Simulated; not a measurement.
# Ti3GeC2: response properties, part 2 of 2

The task, for Ti3GeC2: compute the phonons at Γ and, if it has a gap, its response to an electric field and compute the elastic constants.

DFT PBE, scalar-relativistic, plane waves, PAW. The steps go on from the part before.

## (3) Strained cells: the elastic tensor

Input file input.yaml:

```yaml
crystal:
  lattice:
    - [3.0983432478, 0.0, 0.0]
    - [-1.5491716239, 2.6832439623, 0.0]
    - [0.0, 0.0, 17.8741112294]
  atoms:
    - { symbol: Ti, position: [0.6666666667, 0.3333333333, 0.8674258737] }
    - { symbol: Ti, position: [0.3333333333, 0.6666666667, 0.1325741263] }
    - { symbol: Ti, position: [0.3333333333, 0.6666666667, 0.3674258737] }
    - { symbol: Ti, position: [0.6666666667, 0.3333333333, 0.6325741263] }
    - { symbol: Ti, position: [0.0, 0.0, 0.0] }
    - { symbol: Ti, position: [0.0, 0.0, 0.5] }
    - { symbol: Ge, position: [0.0, 0.0, 0.75] }
    - { symbol: Ge, position: [0.0, 0.0, 0.25] }
    - { symbol: C, position: [0.6666666667, 0.3333333333, 0.42833073] }
    - { symbol: C, position: [0.3333333333, 0.6666666667, 0.57166927] }
    - { symbol: C, position: [0.3333333333, 0.6666666667, 0.92833073] }
    - { symbol: C, position: [0.6666666667, 0.3333333333, 0.07166927] }
basis:
  ecutwfc: 420
kpoints:
  mp_grid: { grid: [6, 6, 1] }
hamiltonian:
  xc: pbe
scf:
  occupations: { method: fermi_dirac, width: 0.15 }
output:
  forces: true
  stress: true
  eigenvalues: true
elastic:
  mode: relaxed_ion
  amplitude: 0.005
  stencil: two_point
```

Started as:

```sh
$ dft run input.yaml --threads 1 --pin off --max-ram 2560MiB --backend cpu --events-out ev --progress --plain --runs-dir out
```

The log of the run:

```text
Warning: RAYON_NUM_THREADS=1 ignored (pool sized by the plan → 1); use --threads N
band count auto-derived: 77 (N_el = 116.0; filled up to band 58; 70 by the electrons, moments and atoms)
Engine: dft, x86_64-unknown-linux-gnu
Pseudopotentials: kind: paw
Pseudopotential: Ti, paw, valence charge 12, recommended cutoff 420 eV (normal), Ti.paw
Pseudopotential: Ge, paw, valence charge 14, recommended cutoff 420 eV (normal), Ge.paw
Pseudopotential: C, paw, valence charge 4, recommended cutoff 420 eV (normal), C.paw
Functional definition: PBE
  parameter kappa = 0.804
  parameter beta = 0.06672455060314922
  exchange = pbe_x(kappa = kappa, mu = beta*pi^2/3)
  correlation = pbe_c(beta = beta)
Crystal: 12 atoms, lattice volume = 148.598 Å³
Basis set: ecut = 420 eV, 2879 PW (Γ), exchange–correlation on 48×48×250 points (8 copies of the dense FFT grid, shifted against one another)
Bands: 77, of which v1, the nominal top of the filled ones, is band 58 counted from 1 (57 counted from 0)
Symmetry: 24 space group operations
Space group: P63/mmc (ITA 194), of the structure as read, at distance tolerance 5.3e-5 Å
k-points: 7 of 36
Non-local potential: Ti, projectors of the file, l = 0: 3, l = 1: 2, l = 2: 3, l = 3: 1
Non-local potential: Ge, projectors of the file, l = 0: 2, l = 1: 2, l = 2: 3, l = 3: 1
Non-local potential: C, projectors of the file, l = 0: 2, l = 1: 2, l = 2: 1
PAW form: soft (Blöchl's): semilocal exchange-correlation on the pseudo side does not see the compensation charge
PAW one-centre angular grid: Ti, 590 points (default); XC on 64 Gauss nodes
PAW one-centre angular grid: Ge, 590 points (default); XC on 64 Gauss nodes
PAW one-centre angular grid: C, 110 points (default); XC on 64 Gauss nodes
Initial density: superposition of atomic densities (neutral atoms: chi_scale 0, normalization atom), corrected by the library's trained network
Initial wavefunctions: pseudopotential atomic-orbital guess
Functional: x = pbe(κ = 0.804, μ = 0.2195149727645171), c = pbe(β = 0.06672455060314922)
SCF iter   1: F=—  HF=-24602.131420 eV  |F-HF|=—  |Δ(HF+E_count)|=         —  Δρ=3.60e-3  dr2=1.21e-1  ethr=1.77e-3  ⟨swp⟩=5.4  Hψ=2033  notcnv=0
preconditioner: auto → Kerker (q_TF=auto, 2.618 Å⁻¹)  [metal: Δε(μ)=0.235 eV  Ē_g=12.588 eV  σ=0.150 eV  W_gap=0.37  n_scr=56 (ndim 8)  ℏωp=25.1 eV  f_vac=0.000  D(μ)=4.00/eV (n_scr^D=12)]
SCF iter   2: F=—  HF=-24602.123517 eV  |F-HF|=—  |Δ(HF+E_count)|=   7.90e-3  Δρ=2.00e-3  dr2=5.61e-2  ethr=1.04e-4  ⟨swp⟩=1.0  Hψ=623  notcnv=0
SCF iter   3: F=—  HF=-24602.118023 eV  |F-HF|=—  |Δ(HF+E_count)|=   5.49e-3  Δρ=5.75e-4  dr2=3.82e-3  ethr=4.84e-5  ⟨swp⟩=1.7  Hψ=548  notcnv=0
SCF iter   4: F=—  HF=-24602.117590 eV  |F-HF|=—  |Δ(HF+E_count)|=   4.33e-4  Δρ=2.31e-4  dr2=1.85e-4  ethr=3.30e-6  ⟨swp⟩=2.0  Hψ=730  notcnv=0
SCF iter   5: F=—  HF=-24602.117540 eV  |F-HF|=—  |Δ(HF+E_count)|=   4.99e-5  Δρ=1.09e-4  dr2=2.90e-5  ethr=1.59e-7  ⟨swp⟩=2.0  Hψ=675  notcnv=0
SCF iter   6: F=—  HF=-24602.117514 eV  |F-HF|=—  |Δ(HF+E_count)|=   2.57e-5  Δρ=3.20e-5  dr2=1.80e-6  ethr=2.50e-8  ⟨swp⟩=2.0  Hψ=773  notcnv=0
SCF iter   7: F=—  HF=-24602.117559 eV  |F-HF|=—  |Δ(HF+E_count)|=   4.48e-5  Δρ=6.24e-6  dr2=1.14e-7  ethr=1.55e-9  ⟨swp⟩=2.0  Hψ=773  notcnv=0
SCF iter   8: F=—  HF=-24602.117559 eV  |F-HF|=—  |Δ(HF+E_count)|=   8.13e-9  Δρ=1.89e-6  dr2=8.36e-9  ethr=9.81e-11  ⟨swp⟩=2.3  Hψ=765  notcnv=0
SCF iter   9: F=—  HF=-24602.117559 eV  |F-HF|=—  |Δ(HF+E_count)|=   1.45e-9  Δρ=5.04e-7  dr2=3.73e-10  ethr=7.21e-12  ⟨swp⟩=2.1  Hψ=733  notcnv=0
SCF iter  10: F=—  HF=-24602.117559 eV  |F-HF|=—  |Δ(HF+E_count)|=  5.09e-11  Δρ=1.62e-7  dr2=4.32e-11  ethr=3.22e-13 (applied; sched 1.00e-12)  ⟨swp⟩=2.0  Hψ=881  notcnv=0
SCF iter  11: F=—  HF=-24602.117559 eV  |F-HF|=—  |Δ(HF+E_count)|=  1.46e-11  Δρ=2.74e-8  dr2=9.32e-13  ethr=3.73e-14 (applied; sched 1.00e-12)  ⟨swp⟩=2.0  Hψ=833  notcnv=0
SCF iter  12: F=-24602.117559 eV  HF=-24602.117559 eV  |F-HF|=0.00e0  |Δ(HF+E_count)|=  7.28e-12  Δρ=6.40e-9  dr2=3.90e-14  ethr=1.00e-12  ⟨swp⟩=4.0  Hψ=1531  notcnv=0
SCF 1 converged in 12 iterations: F = -24602.117559 eV  dr2 = 3.90e-14
relax step   1: F+E_penalty+E_count = -24602.11755908 eV  Δ(F+E_penalty+E_count) = +0.000e0 eV  max|allowed force component| = 5.126e-4 eV/Å  Δτ_max = 0.0000 Å  (12 SCF iters, accepted)
[... from here on, the SCF cycles and remarks between the steps are left out ...]
relax step   2: F+E_penalty+E_count = -24602.11755911 eV  Δ(F+E_penalty+E_count) = -2.658e-8 eV  max|allowed force component| = 1.648e-4 eV/Å  Δτ_max = 0.0000 Å  (10 SCF iters, accepted)
relax step   3: F+E_penalty+E_count = -24602.11755911 eV  Δ(F+E_penalty+E_count) = -3.503e-9 eV  max|allowed force component| = 3.229e-5 eV/Å  Δτ_max = 0.0000 Å  (11 SCF iters, accepted)
relax step   1: F+E_penalty+E_count = -24602.11341260 eV  Δ(F+E_penalty+E_count) = +0.000e0 eV  max|allowed force component| = 2.918e-2 eV/Å  Δτ_max = 0.0000 Å  (13 SCF iters, accepted)
relax step   2: F+E_penalty+E_count = -24602.11356512 eV  Δ(F+E_penalty+E_count) = -1.525e-4 eV  max|allowed force component| = 2.677e-3 eV/Å  Δτ_max = 0.0029 Å  (11 SCF iters, accepted)
relax step   3: F+E_penalty+E_count = -24602.11356868 eV  Δ(F+E_penalty+E_count) = -3.555e-6 eV  max|allowed force component| = 5.281e-4 eV/Å  Δτ_max = 0.0009 Å  (8 SCF iters, accepted)
relax step   4: F+E_penalty+E_count = -24602.11356881 eV  Δ(F+E_penalty+E_count) = -1.380e-7 eV  max|allowed force component| = 5.606e-5 eV/Å  Δτ_max = 0.0002 Å  (8 SCF iters, accepted)
relax step   5: F+E_penalty+E_count = -24602.11356882 eV  Δ(F+E_penalty+E_count) = -1.459e-9 eV  max|allowed force component| = 3.293e-6 eV/Å  Δτ_max = 0.0000 Å  (11 SCF iters, accepted)
relax step   1: F+E_penalty+E_count = -24602.11351730 eV  Δ(F+E_penalty+E_count) = +0.000e0 eV  max|allowed force component| = 2.836e-2 eV/Å  Δτ_max = 0.0000 Å  (13 SCF iters, accepted)
relax step   2: F+E_penalty+E_count = -24602.11366490 eV  Δ(F+E_penalty+E_count) = -1.476e-4 eV  max|allowed force component| = 1.253e-3 eV/Å  Δτ_max = 0.0036 Å  (11 SCF iters, accepted)
relax step   3: F+E_penalty+E_count = -24602.11366525 eV  Δ(F+E_penalty+E_count) = -3.437e-7 eV  max|allowed force component| = 2.322e-4 eV/Å  Δτ_max = 0.0002 Å  (9 SCF iters, accepted)
relax step   4: F+E_penalty+E_count = -24602.11366525 eV  Δ(F+E_penalty+E_count) = -9.270e-9 eV  max|allowed force component| = 4.056e-5 eV/Å  Δτ_max = 0.0000 Å  (11 SCF iters, accepted)
relax step   1: F+E_penalty+E_count = -24602.11319063 eV  Δ(F+E_penalty+E_count) = +0.000e0 eV  max|allowed force component| = 6.270e-2 eV/Å  Δτ_max = 0.0000 Å  (12 SCF iters, accepted)
relax step   2: F+E_penalty+E_count = -24602.11379428 eV  Δ(F+E_penalty+E_count) = -6.037e-4 eV  max|allowed force component| = 1.381e-3 eV/Å  Δτ_max = 0.0049 Å  (12 SCF iters, accepted)
relax step   3: F+E_penalty+E_count = -24602.11379456 eV  Δ(F+E_penalty+E_count) = -2.796e-7 eV  max|allowed force component| = 1.075e-6 eV/Å  Δτ_max = 0.0001 Å  (9 SCF iters, accepted)
relax step   1: F+E_penalty+E_count = -24602.11331959 eV  Δ(F+E_penalty+E_count) = +0.000e0 eV  max|allowed force component| = 6.189e-2 eV/Å  Δτ_max = 0.0000 Å  (13 SCF iters, accepted)
relax step   2: F+E_penalty+E_count = -24602.11393066 eV  Δ(F+E_penalty+E_count) = -6.111e-4 eV  max|allowed force component| = 2.561e-3 eV/Å  Δτ_max = 0.0047 Å  (12 SCF iters, accepted)
relax step   3: F+E_penalty+E_count = -24602.11393171 eV  Δ(F+E_penalty+E_count) = -1.058e-6 eV  max|allowed force component| = 1.484e-6 eV/Å  Δτ_max = 0.0002 Å  (9 SCF iters, accepted)
relax step   1: F+E_penalty+E_count = -24602.11570639 eV  Δ(F+E_penalty+E_count) = +0.000e0 eV  max|allowed force component| = 3.491e-2 eV/Å  Δτ_max = 0.0000 Å  (11 SCF iters, accepted)
relax step   2: F+E_penalty+E_count = -24602.11597881 eV  Δ(F+E_penalty+E_count) = -2.724e-4 eV  max|allowed force component| = 8.652e-3 eV/Å  Δτ_max = 0.0039 Å  (10 SCF iters, accepted)
relax step   3: F+E_penalty+E_count = -24602.11599274 eV  Δ(F+E_penalty+E_count) = -1.393e-5 eV  max|allowed force component| = 1.922e-3 eV/Å  Δτ_max = 0.0007 Å  (9 SCF iters, accepted)
relax step   4: F+E_penalty+E_count = -24602.11599323 eV  Δ(F+E_penalty+E_count) = -4.861e-7 eV  max|allowed force component| = 9.155e-5 eV/Å  Δτ_max = 0.0001 Å  (12 SCF iters, accepted)
relax step   5: F+E_penalty+E_count = -24602.11599323 eV  Δ(F+E_penalty+E_count) = -1.841e-9 eV  max|allowed force component| = 4.963e-6 eV/Å  Δτ_max = 0.0000 Å  (12 SCF iters, accepted)
relax step   1: F+E_penalty+E_count = -24602.11570639 eV  Δ(F+E_penalty+E_count) = +0.000e0 eV  max|allowed force component| = 3.491e-2 eV/Å  Δτ_max = 0.0000 Å  (11 SCF iters, accepted)
relax step   2: F+E_penalty+E_count = -24602.11599218 eV  Δ(F+E_penalty+E_count) = -2.858e-4 eV  max|allowed force component| = 2.534e-3 eV/Å  Δτ_max = 0.0046 Å  (10 SCF iters, accepted)
relax step   3: F+E_penalty+E_count = -24602.11599257 eV  Δ(F+E_penalty+E_count) = -3.887e-7 eV  max|allowed force component| = 1.176e-3 eV/Å  Δτ_max = 0.0004 Å  (11 SCF iters, accepted)
relax step   4: F+E_penalty+E_count = -24602.11599323 eV  Δ(F+E_penalty+E_count) = -6.533e-7 eV  max|allowed force component| = 6.348e-5 eV/Å  Δτ_max = 0.0002 Å  (9 SCF iters, accepted)
relax step   5: F+E_penalty+E_count = -24602.11599323 eV  Δ(F+E_penalty+E_count) = -9.968e-10 eV  max|allowed force component| = 2.695e-5 eV/Å  Δτ_max = 0.0000 Å  (12 SCF iters, accepted)
iter 1 solved again at ethr=1.00e-12 eV; its pass at ethr=3.10e-3 eV (dr2=1.42e-10 eV) is discarded
SCF iter   1: F=—  HF=-24602.116003 eV  |F-HF|=—  |Δ(HF+E_count)|=         —  Δρ=6.54e-7  dr2=1.48e-10  ethr=1.00e-12  ⟨swp⟩=2.0  Hψ=4110  notcnv=0
SCF iter   2: F=—  HF=-24602.115993 eV  |F-HF|=—  |Δ(HF+E_count)|=   1.02e-5  Δρ=2.89e-7  dr2=2.58e-11  ethr=1.28e-13 (applied; sched 1.00e-12)  ⟨swp⟩=3.0  Hψ=2467  notcnv=0
SCF iter   3: F=—  HF=-24602.115993 eV  |F-HF|=—  |Δ(HF+E_count)|=  2.91e-11  Δρ=1.98e-7  dr2=1.23e-11  ethr=2.22e-14 (applied; sched 1.00e-12)  ⟨swp⟩=1.0  Hψ=1001  notcnv=0
SCF iter   4: F=—  HF=-24602.115993 eV  |F-HF|=—  |Δ(HF+E_count)|=  1.46e-11  Δρ=1.13e-7  dr2=4.32e-12  ethr=1.06e-14 (applied; sched 1.00e-12)  ⟨swp⟩=1.1  Hψ=1002  notcnv=0
SCF iter   5: F=—  HF=-24602.115993 eV  |F-HF|=—  |Δ(HF+E_count)|=    0.00e0  Δρ=9.14e-8  dr2=2.90e-12  ethr=3.73e-15 (applied; sched 1.00e-12)  ⟨swp⟩=1.0  Hψ=1001  notcnv=0
SCF iter   6: F=—  HF=-24602.115993 eV  |F-HF|=—  |Δ(HF+E_count)|=  3.64e-12  Δρ=8.17e-8  dr2=2.31e-12  ethr=2.50e-15 (applied; sched 1.00e-12)  ⟨swp⟩=1.0  Hψ=1001  notcnv=0
SCF iter   7: F=—  HF=-24602.115993 eV  |F-HF|=—  |Δ(HF+E_count)|=  3.64e-12  Δρ=6.70e-8  dr2=1.55e-12  ethr=1.99e-15 (applied; sched 1.00e-12)  ⟨swp⟩=1.0  Hψ=1001  notcnv=0
SCF iter   8: F=—  HF=-24602.115993 eV  |F-HF|=—  |Δ(HF+E_count)|=    0.00e0  Δρ=2.87e-8  dr2=2.87e-13  ethr=1.34e-15 (applied; sched 1.00e-12)  ⟨swp⟩=2.5  Hψ=1468  notcnv=0
iter 9 did not close the SCF: its close was put off for the readings that it lacked (scf_convergence_deferred on its scf_iter line)
SCF iter   9: F=-24602.115993 eV  HF=-24602.115993 eV  |F-HF|=0.00e0  |Δ(HF+E_count)|=    0.00e0  Δρ=9.29e-9  dr2=2.99e-14  ethr=2.47e-16 (applied; sched 1.00e-12)  ⟨swp⟩=2.0  Hψ=1220  notcnv=0
iter 10 did not close the SCF: its close was put off for the readings that it lacked (scf_convergence_deferred on its scf_iter line)
SCF iter  10: F=-24602.115993 eV  HF=-24602.115993 eV  |F-HF|=0.00e0  |Δ(HF+E_count)|=    0.00e0  Δρ=2.05e-10  dr2=1.53e-16  ethr=8.62e-17 (applied; sched 1.00e-12)  ⟨swp⟩=2.2  Hψ=1335  notcnv=0
iter 11 did not close the SCF: its close was put off for the readings that it lacked (scf_convergence_deferred on its scf_iter line)
SCF iter  11: F=-24602.115993 eV  HF=-24602.115993 eV  |F-HF|=3.64e-12  |Δ(HF+E_count)|=  7.28e-12  Δρ=9.61e-11  dr2=5.24e-17  ethr=8.62e-17 (applied; sched 1.00e-12)  ⟨swp⟩=1.0  Hψ=1001  notcnv=0
iter 12 did not close the SCF: its close was put off for the readings that it lacked (scf_convergence_deferred on its scf_iter line)
SCF iter  12: F=-24602.115993 eV  HF=-24602.115993 eV  |F-HF|=3.64e-12  |Δ(HF+E_count)|=  3.64e-12  Δρ=1.79e-11  dr2=1.68e-18  ethr=8.62e-17 (applied; sched 1.00e-12)  ⟨swp⟩=1.0  Hψ=1001  notcnv=0
SCF iter  13: F=-24602.115993 eV  HF=-24602.115993 eV  |F-HF|=3.64e-12  |Δ(HF+E_count)|=    0.00e0  Δρ=1.05e-11  dr2=4.06e-19  ethr=1.00e-12  ⟨swp⟩=1.0  Hψ=2054  notcnv=0
SCF 35 converged in 13 iterations: F = -24602.115993 eV  dr2 = 4.06e-19
SCF converged after 11 iterations
Free energy (F): -24602.117559 eV
Harris-Foulkes:  -24602.117559 eV  (|F-HF|=3.64e-12)
Internal energy: -24601.821442 eV  (E = F + TS)
E sigma→0 (E₀):  -24601.969501 eV
Entropy (-TS):   -0.296117 eV (-24.676 meV/atom)
Fermi energy:    14.168878 eV
--- Per-component energies (eV) ---
  E_band       = -928.571346
  E_kinetic    = 2221.702785
  E_local      = -8871.197325  (includes V_loc(G=0)·N_el)
  E_nonlocal   = 979.437005
  E_hartree    = 3760.720661
  E_xc         = -938.747275
  E_vxc        = -1113.573449  (∫ρ·V_xc dr)
  E_paw        = -10714.897374  (= ΣΔE_a)
  E_vpaw       = -1666.383373  (= ΣTr[D̂ρ^β])
  E_aug_tail   = 0.001688  (compensation charges beyond the density's cutoff)
  E_ewald      = -11038.841609
  E_smearing   = -0.296117  (= −TS)
  E_closure    = 0.000000  (closes the sum)
  Σ components = -24602.117559   (vs F -24602.117559, Δ=0.00e0)
--- Forces (eV/Å), atoms counted from 1 ---
  atom   1  Ti    -0.00000000     0.00000000    -0.00003230
  atom   2  Ti    -0.00000000     0.00000000     0.00003230
  atom   3  Ti    -0.00000000    -0.00000000    -0.00003230
  atom   4  Ti    -0.00000000    -0.00000000     0.00003230
  atom   5  Ti     0.00000000     0.00000000     0.00000000
  atom   6  Ti    -0.00000000     0.00000000     0.00000000
  atom   7  Ge     0.00000000     0.00000000     0.00000000
  atom   8  Ge    -0.00000000     0.00000000     0.00000000
  atom   9  C     -0.00000000     0.00000000     0.00001673
  atom  10  C      0.00000000     0.00000000    -0.00001673
  atom  11  C     -0.00000000    -0.00000000     0.00001673
  atom  12  C      0.00000000     0.00000000    -0.00001673
  max |Σ_I F_I| component: 2.87e-16 eV/Å
--- Stress (GPa, compression-positive) ---
        0.000538      -0.000000       0.000000
        0.000000       0.000538       0.000000
        0.000000       0.000000       0.000432
  P = ⅓ Tr σ = 0.0005 GPa (0.005 kbar)
--- Band table (eV; the first three rows and the last of 7) ---
  k-point 0: bands = ["-42.6169", "-42.6167", "-42.6010", "-42.6008", "-42.5147", "-42.5147", "-19.1304", "-19.1259", "-18.9544", "-18.9464", "-18.7254", "-18.7254", "-18.7253", "-18.7253", "-18.7179", "-18.7179", "-18.7177", "-18.7177", "-18.6871", "-18.6836", "-18.6246", "-18.6246", "-18.6246", "-18.6246", "-10.2227", "-10.2227", "-10.2227", "-10.2227", "-10.0983", "-10.0983", "-10.0983", "-10.0983", "-10.0977", "-10.0977", "1.9924", "2.2332", "2.6710", "3.4370", "3.6606", "4.3214", "8.2241", "8.9208", "9.9911", "11.2760", "11.2760", "11.2920", "11.2920", "11.4820", "11.6800", "12.4557", "12.4557", "12.5010", "12.5010", "12.8116", "14.6239", "14.6572", "14.6572", "14.6787", "14.6787", "14.7903", "15.5397", "15.5397", "15.6378", "15.6378", "15.6795", "15.6795", "15.7075", "15.7075", "16.6644", "16.6644", "16.7140", "16.7140", "17.2406", "17.3966", "17.8368", "17.9143", "18.4273"]
[... 3 lines left out ...]
--- Elastic constants: 3 strain directions × 2 members + reference (group order 24) ---
  dense FFT box of the reference and of every strained cell: 24×24×125
  strains applied: 11, 33, 23; error gains: componentwise 1.00 (the most a stress slope's error grows in a printed constant), spectral 1.41 (1 for all six strains in a standard setting)
  reference relaxed by the batch: 3 steps; max|allowed force component| 5.13e-4 eV/Å at the deck's positions, 3.23e-5 at the last accepted step, 3.23e-5 by the solve of record
  largest displacement 3.1e-5 Å; the constants are those of the deck's cell at these positions:
  atoms:
    - { symbol: Ti, position: [0.6666666666666666, 0.33333333333333337, 0.8674262882092257] }
    - { symbol: Ti, position: [0.33333333333333337, 0.6666666666666667, 0.13257371179077432] }
    - { symbol: Ti, position: [0.33333333333333337, 0.6666666666666667, 0.36742628820922574] }
    - { symbol: Ti, position: [0.6666666666666666, 0.33333333333333337, 0.6325737117907744] }
    - { symbol: Ti, position: [-2.1774079018189362e-35, 2.2928501089530546e-35, 2.369440741369756e-23] }
    - { symbol: Ti, position: [-3.89167746512225e-35, -9.968913517187163e-37, 0.5] }
    - { symbol: Ge, position: [-2.3587182081861094e-34, -3.120269930879593e-34, 0.75] }
    - { symbol: Ge, position: [2.321609606856927e-34, 3.3395860282577107e-34, 0.25] }
    - { symbol: C, position: [0.6666666666666666, 0.33333333333333337, 0.4283324524710899] }
    - { symbol: C, position: [0.33333333333333337, 0.6666666666666667, 0.5716675475289102] }
    - { symbol: C, position: [0.33333333333333337, 0.6666666666666667, 0.92833245247109] }
    - { symbol: C, position: [0.6666666666666666, 0.33333333333333337, 0.07166754752891012] }
  C = ∂σ_k/∂η_j (tension-positive GPa; Voigt order 11 22 33 23 13 12):
       347.695     93.150     91.963     -0.000     -0.000      0.000
        93.150    347.695     91.963      0.000      0.000     -0.000
        91.867     91.867    316.300     -0.000     -0.000      0.000
        -0.000      0.000      0.000    137.141      0.000     -0.000
         0.000      0.000      0.000      0.000    137.141      0.000
         0.000     -0.000      0.000      0.000      0.000    127.273
  reference stress σ⁰ (GPa):     -0.001     -0.001     -0.000     -0.000     -0.000     -0.000
  C* (energy form; C + prestress term) asymmetry max|C*_kj − C*_jk| = 9.560e-2 GPa — a small one proves nothing (zero by symmetry where the batch's group is 432, −43m or m−3m); a large one is finite-difference/SCF noise where every solve meets its electron count
  moduli (Voigt/Reuss/Hill, GPa): K = 173.96/173.63/173.79   G = 129.29/128.81/129.05   E = 310.34   ν = 0.202
  mechanically stable: yes (min eigenvalue of sym C = 127.27 GPa)
  strain η (Voigt 11):  stress-route row diagonal C_11 = 347.69 GPa, energy-path curvature d²(F+E_count+ΔE)/dδ²/Ω₀ = 347.13 GPa
         δ    σ_11 (GPa)             F (eV)   n_scf  n_hpsi   n_pw
    -5.000e-3      -1.7652      -24602.1135688      10   15497   2911   relax 5 steps, max|allowed force component| 3.29e-6 eV/Å
     5.000e-3       1.7118      -24602.1136653      10   15533   2945   relax 4 steps, max|allowed force component| 4.06e-5 eV/Å
  strain η (Voigt 33):  stress-route row diagonal C_33 = 316.30 GPa, energy-path curvature d²(F+E_count+ΔE)/dδ²/Ω₀ = 315.76 GPa
         δ    σ_33 (GPa)             F (eV)   n_scf  n_hpsi   n_pw
    -5.000e-3      -1.6061      -24602.1137946       9    7885   2910   relax 3 steps, max|allowed force component| 1.08e-6 eV/Å
     5.000e-3       1.5569      -24602.1139317       9    7759   2926   relax 3 steps, max|allowed force component| 1.48e-6 eV/Å
  strain η (Voigt 23):  stress-route row diagonal C_44 = 137.14 GPa, energy-path curvature d²(F+E_count+ΔE)/dδ²/Ω₀ = 137.08 GPa
         δ    σ_23 (GPa)             F (eV)   n_scf  n_hpsi   n_pw
    -5.000e-3      -0.6857      -24602.1159932      13   19896   2922   relax 5 steps, max|allowed force component| 4.96e-6 eV/Å
     5.000e-3       0.6857      -24602.1159932      13   19978   2922   relax 5 steps, max|allowed force component| 2.69e-5 eV/Å
```

Wall time 5.3 min (1 thread of AMD EPYC 7R43 (Zen 3), shared host); peak memory 0.61 GiB.

Derived from the tensor and the density, 5.369 g/cm³, with v_l = √((B+4G/3)/ρ), v_t = √(G/ρ), v_m = [(2/v_t³+1/v_l³)/3]^(−1/3) and Θ = (ħ/k_B)·v_m·(6π²n/V)^(1/3):

| quantity | value |
| --- | --- |
| bulk modulus B | 173.8 GPa |
| shear modulus G | 129.1 GPa |
| B/G | 1.35 |
| universal anisotropy index | 0.02 |
| sound speeds v_l, v_t | 8026, 4902 m/s |
| Debye temperature Θ | 697 K |

Young's modulus by Cartesian direction:

```tsv
direction	E (GPa)
(1, 0, 0)	307
(0, 1, 0)	307
(0, 0, 1)	278
(1, 1, 0)	307
(1, 0, 1)	316
(0, 1, 1)	316
(1, 1, 1)	319
```

## (4) Results

This closing draws on all 2 parts.

| quantity | value |
| --- | --- |
| optical modes at Γ | 82 to 651 cm⁻¹ |
| C11, C12, C44 (relaxed-ion) | 348, 93, 137 GPa |
| C33, C13, C66 (relaxed-ion) | 316, 92, 127 GPa |
| B, G, E (Hill) (relaxed-ion) | 174, 129, 310 GPa |
| Poisson ratio (relaxed-ion) | 0.20 |
| Debye temperature | 697 K |

**Reading.** All optical modes at Γ are real, so no distortion that keeps the cell lowers the energy to second order; that says nothing of other wave vectors. Measured lines, each beside the nearest calculated frequency (matched by position alone): 627 measured, 608 calculated; 664 measured, 651 calculated cm⁻¹; the first is 627 cm⁻¹ (a printed reference work, monograph, original work of 2012). The tensor is positive definite (least eigenvalue 127 GPa), so the crystal resists every homogeneous strain. B/G = 1.35 lies under 1.75, which by Pugh's rule of thumb suggests brittle behaviour; the elastic response is close to isotropic. In a metal such response values depend on mesh and smearing, which were not converged here.
